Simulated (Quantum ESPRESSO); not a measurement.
# KNbO3 (P4mm) in Quantum ESPRESSO: a series of runs

Aim: see how the results for KNbO3 move with the level of theory and the settings. Levels: LDA, AM05, LDA+U. Tasks: Wannier functions, phonons, Berry-phase polarisation.

All numbers are computed with Quantum ESPRESSO 7.5; they aren't measurements. Logs are shortened: lines on timing, memory, paths and dates and some standing lists are left out, and cuts for length are marked.

### Step 1. The crystal as given

The structure is tetragonal, space group P4mm (No. 99). The conventional cell has a = 3.996 Å, b = 3.996 Å, c = 4.063 Å, α = 90.00°, β = 90.00°, γ = 90.00°. Nb (site symmetry 4mm) has 5 O at 1.85 to 2.00 Å as nearest neighbours. K (site symmetry 4mm) has 12 O at 2.79 to 2.91 Å as nearest neighbours. O (site symmetry 2mm) has 2 Nb at 2.00 Å as nearest neighbours. O (site symmetry 4mm) is surrounded by 1 Nb at 1.85 Å.

Measurements of this composition are mostly on another form, of space group No. 38.

### Step 2. Wannier functions, LDA

pw.in

```
&CONTROL
  calculation = 'scf'
  prefix = 'pwscf'
  outdir = './tmp'
  pseudo_dir = './pseudo'
  tprnfor = .true.
  tstress = .true.
  disk_io = 'low'
/
&SYSTEM
  ibrav = 0
  nat = 5
  ntyp = 3
  ecutwfc = 84
  nbnd = 28
  occupations = 'smearing'
  smearing = 'fd'
  degauss = 0.00367493
/
&ELECTRONS
  conv_thr = 1d-09
  electron_maxstep = 120
  mixing_beta = 0.5
/
ATOMIC_SPECIES
Nb    92.9064 Nb.upf
K     39.0983 K.upf
O     15.9990 O.upf
CELL_PARAMETERS angstrom
   3.9960000000    0.0000000000    0.0000000000
   0.0000000000    3.9960000000    0.0000000000
   0.0000000000    0.0000000000    4.0630000000
ATOMIC_POSITIONS crystal
Nb     0.5000000000    0.5000000000    0.5000000000
K      0.0000000000    0.0000000000    0.0180000000
O      0.0000000000    0.5000000000    0.5400000000
O      0.5000000000    0.0000000000    0.5400000000
O      0.5000000000    0.5000000000    0.0440000000
K_POINTS automatic
4 4 4 0 0 0
```

nscf.in

```
&CONTROL
  calculation = 'nscf'
  prefix = 'pwscf'
  outdir = './tmp'
  pseudo_dir = './pseudo'
  disk_io = 'low'
/
&SYSTEM
  ibrav = 0
  nat = 5
  ntyp = 3
  ecutwfc = 84
  nbnd = 39
  occupations = 'smearing'
  smearing = 'fd'
  degauss = 0.00367493
  nosym = .true.
  noinv = .true.
/
&ELECTRONS
  conv_thr = 1d-09
  electron_maxstep = 120
  mixing_beta = 0.5
  diago_full_acc = .true.
/
ATOMIC_SPECIES
Nb    92.9064 Nb.upf
K     39.0983 K.upf
O     15.9990 O.upf
CELL_PARAMETERS angstrom
   3.9960000000    0.0000000000    0.0000000000
   0.0000000000    3.9960000000    0.0000000000
   0.0000000000    0.0000000000    4.0630000000
ATOMIC_POSITIONS crystal
Nb     0.5000000000    0.5000000000    0.5000000000
K      0.0000000000    0.0000000000    0.0180000000
O      0.0000000000    0.5000000000    0.5400000000
O      0.5000000000    0.0000000000    0.5400000000
O      0.5000000000    0.5000000000    0.0440000000
K_POINTS crystal
64
  0.00000000   0.00000000   0.00000000 1.56250000e-02
  0.00000000   0.00000000   0.25000000 1.56250000e-02
  0.00000000   0.00000000   0.50000000 1.56250000e-02
  0.00000000   0.00000000   0.75000000 1.56250000e-02
  0.00000000   0.25000000   0.00000000 1.56250000e-02
  0.00000000   0.25000000   0.25000000 1.56250000e-02
[... 56 lines left out ...]
  0.75000000   0.75000000   0.50000000 1.56250000e-02
  0.75000000   0.75000000   0.75000000 1.56250000e-02
```

pw2wan.in

```
&INPUTPP
  prefix = 'pwscf'
  outdir = './tmp'
  seedname = 'w'
  write_mmn = .true.
  write_amn = .true.
/
```

bands.in

```
&CONTROL
  calculation = 'bands'
  prefix = 'pwscf'
  outdir = './tmp'
  pseudo_dir = './pseudo'
  disk_io = 'low'
/
&SYSTEM
  ibrav = 0
  nat = 5
  ntyp = 3
  ecutwfc = 84
  nbnd = 39
  occupations = 'smearing'
  smearing = 'fd'
  degauss = 0.00367493
/
&ELECTRONS
  conv_thr = 1d-08
  electron_maxstep = 120
  mixing_beta = 0.5
  diago_full_acc = .true.
/
ATOMIC_SPECIES
Nb    92.9064 Nb.upf
K     39.0983 K.upf
O     15.9990 O.upf
CELL_PARAMETERS angstrom
   3.9960000000    0.0000000000    0.0000000000
   0.0000000000    3.9960000000    0.0000000000
   0.0000000000    0.0000000000    4.0630000000
ATOMIC_POSITIONS crystal
Nb     0.5000000000    0.5000000000    0.5000000000
K      0.0000000000    0.0000000000    0.0180000000
O      0.0000000000    0.5000000000    0.5400000000
O      0.5000000000    0.0000000000    0.5400000000
O      0.5000000000    0.5000000000    0.0440000000
K_POINTS crystal
121
  0.00000000   0.00000000   0.00000000 1
  0.00000000   0.04166700   0.00000000 1
  0.00000000   0.08333300   0.00000000 1
  0.00000000   0.12500000   0.00000000 1
  0.00000000   0.16666700   0.00000000 1
  0.00000000   0.20833300   0.00000000 1
[... 113 lines left out ...]
  0.50000000   0.50000000   0.45833300 1
  0.50000000   0.50000000   0.50000000 1
```

w.win

```
num_wann = 22
num_bands = 34
guiding_centres = true
dis_froz_max = 11.54
dis_num_iter = 600
dis_mix_ratio = 0.5
dis_conv_tol = 1.0d-9
num_iter = 400
conv_tol = 1.0d-9
conv_window = 4
num_print_cycles = 40
fermi_energy = 8.7888
bands_plot = true
write_hr = true
mp_grid = 4 4 4
exclude_bands = 1-5
begin projections
Nb: s;p;d
K: s
O: s;p
end projections
begin unit_cell_cart
ang
  3.9960000000   0.0000000000   0.0000000000
  0.0000000000   3.9960000000   0.0000000000
  0.0000000000   0.0000000000   4.0630000000
end unit_cell_cart
begin atoms_frac
Nb   0.5000000000   0.5000000000   0.5000000000
K    0.0000000000   0.0000000000   0.0180000000
O    0.0000000000   0.5000000000   0.5400000000
O    0.5000000000   0.0000000000   0.5400000000
O    0.5000000000   0.5000000000   0.0440000000
end atoms_frac
begin kpoint_path
G   0.0000000000   0.0000000000   0.0000000000  X   0.0000000000   0.5000000000   0.0000000000
X   0.0000000000   0.5000000000   0.0000000000  M   0.5000000000   0.5000000000   0.0000000000
M   0.5000000000   0.5000000000   0.0000000000  G   0.0000000000   0.0000000000   0.0000000000
G   0.0000000000   0.0000000000   0.0000000000  Z   0.0000000000   0.0000000000   0.5000000000
Z   0.0000000000   0.0000000000   0.5000000000  R   0.0000000000   0.5000000000   0.5000000000
R   0.0000000000   0.5000000000   0.5000000000  A   0.5000000000   0.5000000000   0.5000000000
A   0.5000000000   0.5000000000   0.5000000000  Z   0.0000000000   0.0000000000   0.5000000000
X   0.0000000000   0.5000000000   0.0000000000  R   0.0000000000   0.5000000000   0.5000000000
M   0.5000000000   0.5000000000   0.0000000000  A   0.5000000000   0.5000000000   0.5000000000
end kpoint_path
bands_num_points = 12
begin kpoints
  0.00000000   0.00000000   0.00000000
  0.00000000   0.00000000   0.25000000
  0.00000000   0.00000000   0.50000000
  0.00000000   0.00000000   0.75000000
  0.00000000   0.25000000   0.00000000
  0.00000000   0.25000000   0.25000000
[... 56 lines left out ...]
  0.75000000   0.75000000   0.50000000
  0.75000000   0.75000000   0.75000000
end kpoints
```

Potentials or basis: PseudoDojo 0.4.1 SR LDA standard.

The run is started by

```sh
OMP_NUM_THREADS=1 pw.x -in pw.in > pw.out
OMP_NUM_THREADS=1 pw.x -in nscf.in > nscf.out
wannier90.x -pp w
OMP_NUM_THREADS=1 pw2wannier90.x -in pw2wan.in > pw2wan.out
wannier90.x w
OMP_NUM_THREADS=1 pw.x -in bands.in > bands.out
```

pw.out:

```text
This program is part of the open-source Quantum ESPRESSO suite
     for quantum simulation of materials; please cite
[... 9 lines left out ...]
     --------------------
     sticks:   dense  smooth     PW     G-vecs:    dense   smooth      PW
     Sum        1533    1533    437                45553    45553    7117

     Using Slab Decomposition

     bravais-lattice index     =            0
     lattice parameter (alat)  =       7.5513  a.u.
     unit-cell volume          =     437.8188 (a.u.)^3
     number of atoms/cell      =            5
     number of atomic types    =            3
     number of electrons       =        40.00
     number of Kohn-Sham states=           28
     kinetic-energy cutoff     =      84.0000  Ry
     charge density cutoff     =     336.0000  Ry
     scf convergence threshold =      1.0E-09
     mixing beta               =       0.5000
     number of iterations used =            8  plain     mixing
     Exchange-correlation= SLA  PW   NOGX NOGC
                           (   1   4   0   0   0   0   0)

     celldm(1)=   7.551346  celldm(2)=   0.000000  celldm(3)=   0.000000
     celldm(4)=   0.000000  celldm(5)=   0.000000  celldm(6)=   0.000000

     crystal axes: (cart. coord. in units of alat)
               a(1) = (   1.000000   0.000000   0.000000 )
               a(2) = (   0.000000   1.000000   0.000000 )
               a(3) = (   0.000000   0.000000   1.016767 )

     reciprocal axes: (cart. coord. in units 2 pi/alat)
               b(1) = (  1.000000  0.000000  0.000000 )
               b(2) = (  0.000000  1.000000  0.000000 )
               b(3) = (  0.000000  0.000000  0.983510 )

     PseudoPot. # 1 for Nb read from file:
     Nb.upf
     Pseudo is Norm-conserving + core correction, Zval = 13.0
     Generated using ONCVPSP code by D. R. Hamann
     Using radial grid of 1640 points,  6 beta functions with:
                l(1) =   0
                l(2) =   0
                l(3) =   1
                l(4) =   1
                l(5) =   2
                l(6) =   2

     PseudoPot. # 2 for K  read from file:
     K.upf
     Pseudo is Norm-conserving + core correction, Zval =  9.0
     Generated using ONCVPSP code by D. R. Hamann
     Using radial grid of 2170 points,  6 beta functions with:
                l(1) =   0
                l(2) =   0
                l(3) =   1
                l(4) =   1
                l(5) =   2
                l(6) =   2

     PseudoPot. # 3 for O  read from file:
     O.upf
     Pseudo is Norm-conserving + core correction, Zval =  6.0
     Generated using ONCVPSP code by D. R. Hamann
     Using radial grid of  926 points,  5 beta functions with:
                l(1) =   0
                l(2) =   0
                l(3) =   1
                l(4) =   1
                l(5) =   2

     atomic species   valence    mass     pseudopotential
     Nb               13.00    92.90640     Nb( 1.00)
     K                 9.00    39.09830     K ( 1.00)
     O                 6.00    15.99900     O ( 1.00)

      8 Sym. Ops. (no inversion) found

   Cartesian axes

     site n.     atom                  positions (alat units)
         1        Nb     tau(   1) = (   0.5000000   0.5000000   0.5083834  )
         2        K      tau(   2) = (   0.0000000   0.0000000   0.0183018  )
         3        O      tau(   3) = (   0.0000000   0.5000000   0.5490541  )
         4        O      tau(   4) = (   0.5000000   0.0000000   0.5490541  )
         5        O      tau(   5) = (   0.5000000   0.5000000   0.0447377  )

     number of k points=    18  Fermi-Dirac smearing, width (Ry)=  0.0037
                       cart. coord. in units 2pi/alat
        k(    1) = (   0.0000000   0.0000000   0.0000000), wk =   0.0312500
        k(    2) = (   0.0000000   0.0000000   0.2458774), wk =   0.0625000
        k(    3) = (   0.0000000   0.0000000  -0.4917549), wk =   0.0312500
        k(    4) = (   0.0000000   0.2500000   0.0000000), wk =   0.1250000
        k(    5) = (   0.0000000   0.2500000   0.2458774), wk =   0.2500000
        k(    6) = (   0.0000000   0.2500000  -0.4917549), wk =   0.1250000
[... 10 lines left out ...]
        k(   17) = (  -0.5000000  -0.5000000   0.2458774), wk =   0.0625000
        k(   18) = (  -0.5000000  -0.5000000  -0.4917549), wk =   0.0312500

     Dense  grid:    45553 G-vectors     FFT dimensions: (  45,  45,  45)

     Initial potential from superposition of free atoms

     starting charge      39.9821, renormalised to      40.0000
     Starting wfcs are   27 randomized atomic wfcs +    1 random wfcs

     Self-consistent Calculation

     iteration #  1     ecut=    84.00 Ry     beta= 0.50
     Davidson diagonalization with overlap
     ethr =  1.00E-02,  avg # of iterations =  6.0

     total energy              =    -283.20193395 Ry
     estimated scf accuracy    <       2.27997528 Ry

     iteration #  2     ecut=    84.00 Ry     beta= 0.50
     Davidson diagonalization with overlap
     ethr =  5.70E-03,  avg # of iterations =  2.1
[... 64 lines left out ...]
     total energy              =    -284.06879421 Ry
     estimated scf accuracy    <          8.6E-09 Ry

     iteration # 12     ecut=    84.00 Ry     beta= 0.50
     Davidson diagonalization with overlap
     ethr =  2.15E-11,  avg # of iterations =  2.1

     End of self-consistent calculation

          k = 0.0000 0.0000 0.0000 (  5663 PWs)   bands (ev):

   -46.6394 -22.9075 -22.7835 -22.7835 -18.9868  -8.8210  -8.3484  -8.3233
    -2.7378  -2.7337  -2.7337   5.7098   5.7177   5.7177   6.4185   6.4185
     6.8525   6.9810   7.1763   7.1763   9.5396  10.2078  10.2078  13.5680
    13.6823  14.3274  15.6837  15.8062

          k = 0.0000 0.0000 0.2459 (  5662 PWs)   bands (ev):

   -46.6385 -22.9639 -22.7814 -22.7814 -18.9736  -8.7541  -8.3125  -8.0229
    -2.7183  -2.7183  -2.6571   4.2559   5.3972   5.3972   6.1053   6.1053
     6.3206   6.6272   7.1964   7.1964   9.5946  11.2440  11.2440  13.5810
    14.9871  15.6872  16.3546  16.6070
[... 36 lines left out ...]
          k = 0.0000-0.5000 0.2459 (  5688 PWs)   bands (ev):

   -46.6362 -22.9572 -22.9145 -22.7767 -18.9529  -8.5753  -8.0543  -7.4208
    -2.7094  -2.6702  -2.6639   2.9185   4.0541   4.3933   5.2621   5.3118
     6.3846   6.5260   6.5642   7.2889  11.3081  12.1633  12.6089  14.5598
    16.8432  17.3376  17.7597  17.8123

          k = 0.0000-0.5000-0.4918 (  5676 PWs)   bands (ev):

   -46.6353 -23.0110 -22.9111 -22.7747 -18.9482  -8.4767  -7.6118  -7.4542
    -2.7441  -2.7163  -2.6340   2.7827   3.1327   3.4661   4.8765   5.1833
     6.5413   6.5679   6.5720   7.7966  12.1826  12.2929  13.1581  14.8086
    17.5636  18.0412  18.2671  19.3440

          k = 0.2500 0.2500 0.0000 (  5682 PWs)   bands (ev):

   -46.6371 -22.9027 -22.8490 -22.8474 -18.9617  -8.6275  -8.0080  -7.9109
    -2.7502  -2.6965  -2.6371   4.1832   4.3593   4.8501   5.4032   5.6712
     6.0550   6.6186   6.8399   7.3486  10.9583  11.2055  11.6675  14.2507
    16.2247  16.3200  17.0061  17.2166
[... 22 lines left out ...]
          k = 0.2500-0.5000 0.2459 (  5690 PWs)   bands (ev):

   -46.6351 -22.9546 -22.9112 -22.8429 -18.9457  -8.1814  -7.8989  -7.4143
    -2.8442  -2.7752  -2.6872   2.9077   4.0946   4.1337   4.4844   4.5398
     5.1979   7.0553   7.2346   7.5152  11.8107  12.5582  12.6828  16.0824
    17.1292  17.4024  17.6911  18.3975

          k = 0.2500-0.5000-0.4918 (  5716 PWs)   bands (ev):

   -46.6342 -23.0081 -22.9082 -22.8407 -18.9400  -7.9622  -7.5677  -7.4118
    -2.8734  -2.8570  -2.8118   2.7922   3.1104   3.7890   4.1845   4.4878
     4.9047   7.3340   7.4763   7.8154  12.6090  12.6242  13.2153  16.4766
    17.4003  17.5946  17.6606  18.6058

          k =-0.5000-0.5000 0.0000 (  5744 PWs)   bands (ev):

   -46.6348 -22.9102 -22.9102 -22.8975 -18.9454  -8.5088  -7.4479  -7.4479
    -2.7510  -2.7510  -2.6361   2.7415   3.1272   3.4789   5.0562   5.0562
     6.3851   6.4388   6.4388   8.0028  12.2969  12.2969  13.2085  14.2661
    17.6480  18.1387  18.6302  19.1782

          k =-0.5000-0.5000 0.2459 (  5700 PWs)   bands (ev):

   -46.6339 -22.9518 -22.9078 -22.9078 -18.9386  -8.0491  -7.4086  -7.4086
    -2.8754  -2.8754  -2.8113   2.7480   3.1085   3.7909   4.4519   4.4519
     4.6227   7.2753   7.2753   8.0203  12.6939  12.6939  13.2445  16.0616
    17.6459  17.6459  17.6595  18.5484

          k =-0.5000-0.5000-0.4918 (  5704 PWs)   bands (ev):

   -46.6330 -23.0051 -22.9053 -22.9053 -18.9318  -7.5273  -7.3678  -7.3678
    -2.9999  -2.9999  -2.9736   2.7544   2.8186   3.4730   4.0955   4.1046
     4.1046   7.8328   7.8328   8.0380  13.2661  13.2661  13.2745  16.4346
    16.7031  16.7031  18.3854  18.6111

     the Fermi energy is     8.8019 ev

!    total energy              =    -284.06879422 Ry
     estimated scf accuracy    <          2.5E-10 Ry
     smearing contrib. (-TS)   =      -0.00000000 Ry
     internal energy E=F+TS    =    -284.06879421 Ry

     The total energy is F=E-TS. E is the sum of the following terms:
     one-electron contribution =     -73.09941755 Ry
     hartree contribution      =      57.65066915 Ry
     xc contribution           =     -63.18114627 Ry
     ewald contribution        =    -205.43889954 Ry

     convergence has been achieved in  12 iterations

     Forces acting on atoms (cartesian axes, Ry/au):

     atom    1 type  1   force =     0.00000000    0.00000000    0.00249834
     atom    2 type  2   force =     0.00000000    0.00000000   -0.00270728
     atom    3 type  3   force =     0.00000000    0.00000000   -0.00006418
     atom    4 type  3   force =     0.00000000    0.00000000   -0.00006418
     atom    5 type  3   force =     0.00000000    0.00000000    0.00033731

     Total force =     0.003700     Total SCF correction =     0.000007

     Computing stress (Cartesian axis) and pressure

          total   stress  (Ry/bohr**3)                   (kbar)     P=      -69.84
  -0.00054296   0.00000000   0.00000000          -79.87        0.00        0.00
   0.00000000  -0.00054296   0.00000000            0.00      -79.87        0.00
   0.00000000   0.00000000  -0.00033846            0.00        0.00      -49.79

=------------------------------------------------------------------------------=
   JOB DONE.
=------------------------------------------------------------------------------=
```

Run time: 13 min. Hardware: 1 thread of Arm Neoverse V1, shared host; peak memory 0.46 GiB.

What came out:

| Item | Value |
| --- | --- |
| Free energy | -3864.9528 eV |
| Pressure | -7.0 GPa |
| Largest force | 0.070 eV/Å |
| Band gap on the k mesh | 1.50 eV, indirect (least direct gap 2.36 eV) |
| Band gap along the path | 1.50 eV, indirect (least direct gap 2.36 eV) |
| Total Wannier spread | 27.05 Å² over 22 functions |
| RMS miss of the Wannier bands | 0.057 eV |

Forces in eV/Å, atoms in the order of the input:
```
Nb   0.000  0.000  0.064
K    0.000  0.000 -0.070
O    0.000  0.000 -0.002
O    0.000  0.000 -0.002
O    0.000  0.000  0.009
```

Levels at the corners of the path, in eV from the valence-band top:
| point | band 17 | band 18 | band 19 | band 20 | band 21 | band 22 | band 23 | band 24 |
| --- | --- | --- | --- | --- | --- | --- | --- | --- |
| Γ | -1.19 | -1.06 | -0.86 | -0.86 | 1.50 | 2.17 | 2.17 | 5.53 |
| X | -2.13 | -1.63 | -1.55 | -1.18 | 2.27 | 4.11 | 4.24 | 5.58 |
| M | -1.65 | -1.60 | -1.60 | -0.04 | 4.26 | 4.26 | 5.17 | 6.23 |
| Γ | -1.19 | -1.06 | -0.86 | -0.86 | 1.50 | 2.17 | 2.17 | 5.53 |
| Z | -2.09 | -1.62 | -0.85 | -0.85 | 1.61 | 4.22 | 4.22 | 5.55 |
| R | -1.50 | -1.47 | -1.47 | -0.24 | 4.14 | 4.25 | 5.12 | 6.77 |
| A | -3.93 | -0.21 | -0.21 | 0.00 | 5.23 | 5.23 | 5.24 | 8.40 |
| Z | -2.09 | -1.62 | -0.85 | -0.85 | 1.61 | 4.22 | 4.22 | 5.55 |
| X | -2.13 | -1.63 | -1.55 | -1.18 | 2.27 | 4.11 | 4.24 | 5.58 |
| R | -1.50 | -1.47 | -1.47 | -0.24 | 4.14 | 4.25 | 5.12 | 6.77 |
| M | -1.65 | -1.60 | -1.60 | -0.04 | 4.26 | 4.26 | 5.17 | 6.23 |
| A | -3.93 | -0.21 | -0.21 | 0.00 | 5.23 | 5.23 | 5.24 | 8.40 |

Wannier functions:
```csv
function,nearest atom,distance (Å),spread (Å²),on-site energy from the reference level (eV)
1,1 Nb,0.98,2.33,9.92
2,2 K,0.11,1.03,-10.94
3,2 K,0.33,4.45,-11.13
4,2 K,0.33,4.44,-11.12
5,1 Nb,0.07,0.86,3.65
6,1 Nb,0.04,1.13,1.59
7,1 Nb,0.04,1.13,1.59
8,1 Nb,0.02,0.84,3.74
9,1 Nb,0.00,1.12,1.58
10,2 K,1.39,1.93,8.22
11,3 O,0.00,0.52,-15.98
12,3 O,0.03,0.72,-1.92
13,3 O,0.02,0.66,-1.85
14,3 O,0.01,0.68,-1.69
15,4 O,0.00,0.52,-15.98
16,4 O,0.03,0.72,-1.92
17,4 O,0.01,0.68,-1.69
18,4 O,0.02,0.65,-1.85
19,5 O,0.04,0.53,-16.05
20,5 O,0.03,0.60,-1.71
21,5 O,0.01,0.75,-2.34
22,5 O,0.01,0.75,-2.35
```

Parts of the spread (Å²): invariant 15.55, diagonal 2.285, off-diagonal 9.21, total 27.05. Against the direct bands the interpolation misses by 57 meV (root mean square) and 719 meV at most, for states up to 1 eV over the reference level.

Caveat: the Wannier minimisation didn't converge.

[end of part 1 of 4]
